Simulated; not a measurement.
Ta2CN:

```
Ta N C
1.0
     3.14677    0.00000    0.00000
     0.00000    3.14677    0.00000
     0.00000    0.00000    4.45770
Ta N C
2 1 1
Direct
  0.50000 0.50000 0.50000
  0.00000 0.00000 0.00000
  0.50000 0.50000 0.00000
  0.00000 0.00000 0.50000
```

The cell comes from a database or a generator and needn't be the stable form of this composition.

Base run:

| Quantity | Value |
| --- | --- |
| Program | unnamed code |
| Functional | PBEsol |
| Potentials or basis | all-electron LAPW, scalar-relativistic |
| Cutoff | 323 eV (chosen from the basis error) |
| Basis error allowed | 0.002 eV/atom |
| k mesh | 8 × 8 × 6 |
| Occupations | fermi-dirac, width 0.05 eV |
| Spin | no spin polarisation |

Its results: pressure -10.2 GPa.

Problem. The run is repeated on the same cell with these changes: functional from PBEsol to r2SCAN. What comes out?

Solution. Pressure -5.5 GPa.

Wall time of the runs with 4 atoms in the input: PBEsol band structure, 35 s; r2SCAN band structure, 45 s. They ran on 2 threads of AMD EPYC 7R43 (Zen 3). Each time covers all that its run computed. The hosts were shared with other jobs. The program was a development build.
